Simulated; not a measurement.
Gradients around a point defect in CdTe with Sb replacing Te

Defect: Sb replacing Te, cell charge -1, 54 atoms; a supercell of CdTe (zinc blende type, F-43m) built from an entry of the Crystallography Open Database (COD), with the ions relaxed around the defect (PBE).

Space group F-43m (No. 216); a = 19.2300 Å.

```csv
site,Wyckoff,site symmetry,x,y,z
Cd1,16e,.3m,0.4195,0.0805,0.4195
Cd3,24g,2.mm,0.7500,0.0827,0.7500
Cd5,48h,..m,0.7492,0.9165,0.5835
Cd14,4d,-43m,0.7500,0.7500,0.7500
Cd18,16e,.3m,0.0834,0.5834,0.9166
Sb,4a,-43m,0.5000,0.0000,0.5000
Te29,48h,..m,0.6666,0.0008,0.6666
Te32,16e,.3m,0.8334,0.8334,0.6666
Te36,16e,.3m,0.1668,0.6668,0.8332
Te42,24f,2.mm,0.0000,0.6669,0.0000
```

One atom of each set is listed; the run and its k-mesh use a cell of 54 atoms with edges of 13.60, 13.60, 13.60 Å.

Computed with an electronic-structure code: DFT, PBE, plane waves and PAW, scalar-relativistic, 420 eV cutoff, Γ-centred 2×2×2 k-points, Fermi–Dirac smearing 0.01 eV, cell charge -1.

Conventions: |V_zz| ≥ |V_yy| ≥ |V_xx|, η = (V_xx − V_yy)/V_zz, C_Q = eQV_zz/h.

Moments used: Q(121Sb) = -543.0 mb. A dash for C_Q marks nuclei without such a moment.

**Question.** What gradients do the nuclei at and around the defect feel?

**Answer.** The run is not spin-polarised.

```tsv
site	atoms alike	distance (Å)	V_zz (10²¹ V/m²)	η	C_Q (MHz)
Sb	1	0.00	0.00	–	0
Cd1	4	2.68	-8.00	0.00	–
Te29	12	4.53	-4.57	0.10	–
Cd5	12	5.30	-0.77	0.94	–
Te42	6	6.41	-0.69	0.89	–
Cd3	6	6.98	1.08	0.68	–
Te32	4	7.85	0.59	0.00	–
Te36	4	7.85	0.98	0.00	–
Cd18	4	8.33	-0.13	0.00	–
Cd14	1	8.33	0.00	–	–
```

In the pure host every site is cubic and has no gradient, so all of these come from the defect and its images.

The impurity has 4 Cd at 2.68 Å.

The defect repeats with the cell of 54 atoms, so it feels its images. Cd3, Te32, Te36, Cd18 and Cd14 lie about as near to a second image as to the first, so V_zz and η there (zeros too) aren't those beside a lone defect. The relaxation keeps the site symmetry -43m of the start, so the impurity can't leave its site; a start off the site could end lower. A uniform background compensates the cell's charge. Without spin–orbit coupling the gradients at and beside Te can be off by some per cent, at some sites by more. With a gap of 0.7 eV on this mesh, small gradients can still move by 0.1 × 10²¹ V/m² or more as the k-mesh gets denser. Where η is near 1 the sign of V_zz means little.

Run time: a run of the calculation behind this (54 atoms in its input) took 4.7 min on 4 threads of Arm Neoverse V2, with a peak memory of 6.3 GiB. The command was `dft run input.yaml --threads 4 --pin off --max-ram 10240MiB --backend cpu --events-out ev --progress --plain --runs-dir out`. The machine was shared, and the program was a development build.
